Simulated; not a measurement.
**CuO (Tenorite): the effect of functional**

CuO (Tenorite):

```
CELL_PARAMETERS angstrom
2.34465 -1.71340 0.00000
2.34465 1.71340 0.00000
-0.86055 0.00000 5.05944
ATOMIC_POSITIONS crystal
Cu 0.49680 0.00320 0.50000
Cu 0.00320 0.49680 0.00000
O 0.40560 0.57140 0.75370
O 0.57140 0.40560 0.25370
```

Alike in all runs:

```yaml
Program: an electronic-structure code
Task: band structure
Potentials_or_basis: all-electron LAPW, scalar-relativistic
Cutoff: 426 eV (chosen from the basis error)
Basis_error_allowed: 0.002 eV/atom
k_mesh: 10 × 10 × 5
Occupations: fermi-dirac, width 0.05 eV
Spin: no spin polarisation
```

```csv
functional,pressure (GPa),largest force (eV/Å)
PBEsol,-2.7,0.76
LDA,-9.4,0.79
r2SCAN,?,?
```

Task: What does the run with functional r2SCAN give?

Result: Pressure -1.4 GPa; largest force 0.74 eV/Å.

Caveats: the run has no spin polarisation.

Cost: 3 timed runs behind this (inputs of 4 atoms) needed 77 to 82 s of wall time each, on 2 threads of Arm Neoverse V2. The hosts were shared, so the times are rough. The program was a development build.
